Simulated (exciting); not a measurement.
An input for exciting sodium (TiSi):

run_exciting.py

```python
import subprocess
import xml.etree.ElementTree as ET
from ase.io import read
from ase.units import Bohr

atoms = read("TiSi.cif")
import spglib
from ase import Atoms
cell, positions, numbers = spglib.find_primitive((atoms.cell[:], atoms.get_scaled_positions(), atoms.numbers), symprec=1e-5)
atoms = Atoms(numbers, cell=cell, scaled_positions=positions, pbc=True)
rmt = {'Ti': 2.0, 'Si': 2.0}  # bohr
tasks = """
<groundstate do="fromscratch" ngridk="6 8 8" rgkmax="8" gmaxvr="14" lmaxapw="10" lmaxmat="10" lmaxvr="8" xctype="GGA_PBE_SOL" stype="Fermi Dirac" swidth="0.00367493" nempty="14" ValenceRelativity="zora" epsengy="1e-05" epspot="1e-05" maxscl="60" outputlevel="high" radialgridtype="exponential"/>
<properties>
  <bandstructure>
    <plot1d>
      <path steps="60">
        <point coord="0 0 0" label="G"/>
        <point coord="0 0.428276372 -0.428276372" label="X"/>
        <point coord="0 0 -0.5" label="S"/>
        <point coord="-0.5 0 -0.5" label="R"/>
        <point coord="-0.5 0.428276372 -0.428276372" label="A"/>
        <point coord="-0.5 0 0" label="Z"/>
        <point coord="0 0 0" label="G"/>
        <point coord="0 -0.5 -0.5" label="Y"/>
        <point coord="0 -0.428276372 -0.571723628" label="X1"/>
        <point coord="-0.5 -0.428276372 -0.571723628" label="A1"/>
        <point coord="-0.5 -0.5 -0.5" label="T"/>
        <point coord="0 -0.5 -0.5" label="Y" breakafter="true"/>
        <point coord="-0.5 0 0" label="Z"/>
        <point coord="-0.5 -0.5 -0.5" label="T"/>
      </path>
    </plot1d>
  </bandstructure>
  <dos nwdos="300" winddos="-0.6 0.5" inttype="tetra" ngrdos="100" nsmdos="0" lmirep="true"/>
  <chargedensityplot>
    <plot3d>
      <box grid="19 14 14">
        <origin coord="0 0 0"/>
        <point coord="1 0 0"/>
        <point coord="0 1 0"/>
        <point coord="0 0 1"/>
      </box>
    </plot3d>
  </chargedensityplot>
  <elfplot>
    <plot3d>
      <box grid="19 14 14">
        <origin coord="0 0 0"/>
        <point coord="1 0 0"/>
        <point coord="0 1 0"/>
        <point coord="0 0 1"/>
      </box>
    </plot3d>
  </elfplot>
  <exccplot>
    <plot3d>
      <box grid="19 14 14">
        <origin coord="0 0 0"/>
        <point coord="1 0 0"/>
        <point coord="0 1 0"/>
        <point coord="0 0 1"/>
      </box>
    </plot3d>
  </exccplot>
  <TSvdW/>
</properties>
"""

root = ET.Element("input")
ET.SubElement(root, "title").text = "TiSi"
structure = ET.SubElement(root, "structure", speciespath="./", tshift="false")
crystal = ET.SubElement(structure, "crystal", scale="1.0")
for vector in atoms.cell / Bohr:
    ET.SubElement(crystal, "basevect").text = " ".join(f"{x:.12f}" for x in vector)
symbols = atoms.get_chemical_symbols()
for element in dict.fromkeys(symbols):
    species = ET.SubElement(structure, "species", speciesfile=element + ".xml", rmt=str(rmt[element]))
    for symbol, position in zip(symbols, atoms.get_scaled_positions(wrap=False)):
        if symbol == element:
            ET.SubElement(species, "atom", coord=" ".join(f"{x:.12f}" for x in position))
root.extend(ET.fromstring("<tasks>" + tasks + "</tasks>"))
ET.indent(root)
ET.ElementTree(root).write("input.xml")
subprocess.run(["exciting_smp"], check=True)
```

The input TiSi.cif:

```cif
data_TiSi
_cell_length_a 3.69481535
_cell_length_b 3.51434663
_cell_length_c 4.16167063
_cell_angle_alpha 90.00000000
_cell_angle_beta 90.00000000
_cell_angle_gamma 90.00000000
_space_group_name_H-M_alt 'Amm2'
_space_group_name_Hall 'A 2 -2'
_space_group_IT_number 38
loop_
_space_group_symop_operation_xyz
'x,y,z'
'-x,-y,z'
'-x,y,z'
'x,-y,z'
'x,y+1/2,z+1/2'
'-x,-y+1/2,z+1/2'
'-x,y+1/2,z+1/2'
'x,-y+1/2,z+1/2'
loop_
_atom_site_label
_atom_site_type_symbol
_atom_site_symmetry_multiplicity
_atom_site_Wyckoff_symbol
_atom_site_fract_x
_atom_site_fract_y
_atom_site_fract_z
_atom_site_occupancy
Ti1 Ti 2 a 0.0000000000 0.5000000000 0.5448360000 1
Si1 Si 2 b 0.5000000000 0.5000000000 0.0566640000 1
```

Potentials or basis: all-electron LAPW+lo, shipped species files, valence relativity zora.

The run is started by

```bash
$ OMP_NUM_THREADS=1 python run_exciting.py
```

**Question.** How does this run end?

**Answer.** The run stopped without a result. It printed:

Output:

```text
Error(rdirac): maximum iterations exceeded
```

Among its messages:

```text
Warning(atom): Maximum iterations exceeded
```

The exciting run behind this (2 atoms in its input) lasted 2 s of wall time on one thread of Arm Neoverse N1. The host was shared with other jobs.
